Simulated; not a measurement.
**Elastic constants of BN at 11 GPa (stress–strain coefficients): input and output**

Level of theory: DFT LDA, scalar-relativistic, plane waves, PAW.

Launched with:
```bash
dft run input.yaml --threads 1 --pin off --max-ram 3072MiB --backend cpu --events-out ev --progress --plain --runs-dir out
```

Input (bare energies are in eV):
```yaml
crystal:
  lattice:
    - [0.0, 1.7747744547, 1.7747744547]
    - [1.7747744547, 0.0, 1.7747744547]
    - [1.7747744547, 1.7747744547, 0.0]
  atoms:
    - { symbol: B, position: [0.0, 0.0, 0.0] }
    - { symbol: "N", position: [0.75, 0.75, 0.75] }
basis:
  ecutwfc: 420
kpoints:
  mp_grid: { grid: [12, 12, 12] }
hamiltonian:
  xc: lda
scf:
  occupations: { method: fixed }
output:
  forces: true
  stress: true
  eigenvalues: true
  polarization: {}
elastic:
  mode: relaxed_ion
  stencil: two_point
```

From the output:
```
--- Elastic constants: 2 strain directions × 2 members + reference (group order 24) ---
  dense FFT box of the reference and of every strained cell: 18×18×18
  strains applied: 11, 23; error gains: componentwise 1.00 (the most a stress slope's error grows in a printed constant), spectral 1.73 (1 for all six strains in a standard setting)
  C = ∂σ_k/∂η_j (tension-positive GPa; Voigt order 11 22 33 23 13 12):
       871.567    224.942    224.942      0.000      0.000     -0.000
       224.942    871.567    224.942      0.000      0.000     -0.000
       224.942    224.942    871.567      0.000      0.000      0.000
        -0.000      0.000      0.000    503.210      0.000     -0.000
         0.000      0.000      0.000     -0.000    503.210      0.000
         0.000     -0.000      0.000     -0.000      0.000    503.210
  reference stress σ⁰ (GPa):    -10.987    -10.987    -10.987     -0.000      0.000     -0.000
  C* (energy form; C + prestress term) asymmetry max|C*_kj − C*_jk| = 2.842e-14 GPa — a small one proves nothing (zero by symmetry where the batch's group is 432, −43m or m−3m); a large one is finite-difference/SCF noise where every solve ...
  moduli (Voigt/Reuss/Hill, GPa): K = 440.48/440.48/440.48   G = 431.25/411.60/421.43   E = 958.58   ν = 0.137
  mechanically stable: yes (min eigenvalue of sym C = 503.21 GPa)
  e, the proper piezoelectric tensor (elastic.mode: relaxed_ion; C/m²; rows x y z; Voigt order 11 22 33 23 13 12):
       0.00000   -0.00000   -0.00000    0.60702   -0.00000   -0.00000
      -0.00000   -0.00000   -0.00000    0.00000    0.60702    0.00000
       0.00000   -0.00000   -0.00000   -0.00000    0.00000    0.60702
  ±, each entry's uncertainty from the finite density of the strings (C/m²), an estimate: the size of the correction for it that the entry includes:
       0.00000    0.00000    0.00000    0.00375    0.00000    0.00000
       0.00000    0.00000    0.00000    0.00000    0.00375    0.00000
       0.00000    0.00000    0.00000    0.00000    0.00000    0.00375
  the group's symmetry takes up to 5.4e-9 C/m² out of the measured responses: error of the strings' finite density and of the mesh across them, as far as it breaks the symmetry (raise kpoints.mp_grid and any string_points); the largest step ...
  strain η (Voigt 11):  stress-route row diagonal C_11 = 871.57 GPa, energy-path curvature d²(F+E_count+ΔE)/dδ²/Ω₀ = 876.59 GPa
         δ    σ_11 (GPa) F (eV) n_scf n_hpsi n_pw
    -2.000e-3     -12.7329        -526.4570556       7   26175    229   relax 0 steps, max|allowed force component| 1.02e-16 eV/Å
     2.000e-3      -9.2466        -526.4602151       7   25247    229   relax 0 steps, max|allowed force component| 9.37e-17 eV/Å
  strain η (Voigt 23):  stress-route row diagonal C_44 = 503.21 GPa, energy-path curvature d²(F+E_count+ΔE)/dδ²/Ω₀ = 512.15 GPa
         δ    σ_23 (GPa) F (eV) n_scf n_hpsi n_pw
    -2.000e-3      -1.0064        -526.4586635       2   22522    229   relax 3 steps, max|allowed force component| 8.63e-8 eV/Å
     2.000e-3       1.0064        -526.4586635       2   22507    229   relax 3 steps, max|allowed force component| 9.20e-8 eV/Å
--- Formal polarisation (Berry phase): one branch of a lattice of values; only differences between neighbouring runs are physical ---
  axis mesh electronic ionic p = total spread (rad) least overlap resolved gap  δp at fixed H ≤   (phases in cycles; p mod 1; gap in eV; gap and δp judge the states as solved, not the mesh's step, its ...
  b1    12×12×12        0.00000000     3.75000000     3.75000000      0.097485         0.9458        8.9543           4.1e-7
  b2    12×12×12        0.00000000     3.75000000     3.75000000      0.097485         0.9458        8.9543           4.1e-7
  b3    12×12×12       -0.00000000     3.75000000     3.75000000      0.097485         0.9458        8.9543           4.1e-7
  quantum along a1:   0.22449086 e/Å² =   359.674011 µC/cm²
  quantum along a2:   0.22449086 e/Å² =   359.674011 µC/cm²
  quantum along a3:   0.22449086 e/Å² =   359.674011 µC/cm²
  P = (  1.19054257,   1.19054257,   1.19054257) e/Å² = ( 1907.459490,  1907.459490,  1907.459490) µC/cm²  (mod the quanta)
```

Time: 77 s on 1 thread of AMD EPYC 7571 (shared host), peak memory 0.38 GiB.